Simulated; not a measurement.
## PbIBr: competing structures

The calculation used an electronic-structure code, DFT PBE, scalar-relativistic, plane waves, PAW. All cells share a 420 eV cutoff and Γ-centred k meshes spaced at most 0.3 Å⁻¹ (0.19 for metals, 2π included).

These are static lattice energies at zero pressure. Larger cells and other orderings weren't all tried, so the list isn't exhaustive. For metals, differences of a few meV/atom aren't resolved. Spin–orbit coupling is left out. No run is spin-polarised.

| # | started from | space group | atoms | V (Å³/atom) | ΔE (meV/atom) | gap on mesh (eV) |
| --- | --- | --- | --- | --- | --- | --- |
| 1 | database cell | Pnma (No. 62) | 12 | 40.7 | 0 | 2.62 |
| 2 | sites of a reported SmBrO cell, changed | P4/nmm (No. 129) | 6 | 34.5 | 70 | 2.42 |
| 3 | sites of a reported KZnP cell, changed | P6_3/mmc (No. 194) | 6 | 33.9 | 660 | 0.00 |

The lowest structure: Space group Pnma (No. 62), orthorhombic, a = 8.611 Å, b = 4.419 Å, c = 12.846 Å. Pb has 1 Br at 2.93 Å, 2 Br at 3.13 Å and 2 I at 3.22 Å (next I at 3.79 Å); I is coordinated by 2 Pb at 3.22 Å (next Pb at 3.79 Å); Br has 1 Pb at 2.93 Å and 2 Pb at 3.13 Å. Its energy against the elements is -0.762 eV/atom. Energies over the elements count from the lowest elemental structures computed at the same level, with no empirical corrections.

```cif
data_structure
_symmetry_space_group_name_H-M 'Pnma'
_symmetry_Int_Tables_number 62
_cell_length_a 8.6114
_cell_length_b 4.4192
_cell_length_c 12.8460
_cell_angle_alpha 90.000
_cell_angle_beta 90.000
_cell_angle_gamma 90.000
_cell_volume 488.86
loop_
_atom_site_label
_atom_site_type_symbol
_atom_site_symmetry_multiplicity
_atom_site_Wyckoff_symbol
_atom_site_fract_x
_atom_site_fract_y
_atom_site_fract_z
_atom_site_occupancy
Pb1 Pb 4 c 0.11587 0.75000 0.86020 1
I1 I 4 c 0.95596 0.25000 0.71285 1
Br1 Br 4 c 0.31950 0.75000 0.52761 1
```

The second: Space group P4/nmm (No. 129), tetragonal, a = 4.955 Å, c = 8.431 Å. Pb has 4 Br at 3.14 Å, 1 I at 3.42 Å and 4 I at 3.69 Å; around I lie 1 Pb at 3.42 Å, 4 Pb at 3.69 Å, 4 Br at 3.95 Å and 4 I at 4.18 Å (next I at 4.95 Å); around Br lie 4 Pb at 3.14 Å, 4 Br at 3.50 Å and 4 I at 3.95 Å.

Question: Which structure would take over first under pressure, if all were incompressible?

Answer: Number 2, P4/nmm (No. 129), has the least ΔE/ΔV: 70 meV/atom over 40.74 − 34.49 Å³/atom, about 1.8 GPa. This crude estimate ignores compression.

Time and hardware: 9 of the runs behind this took 3.5 s to 2.9 min of wall time each (median 38 s), on 1 to 4 threads of various Arm Neoverse and Intel Xeon processors (where recorded). Launch command of the longest: `dft run input.yaml --threads 1 --pin off --max-ram 2560MiB --backend cpu --events-out ev --progress --plain --runs-dir out`. Some hosts were shared with other jobs. The program was a development build.
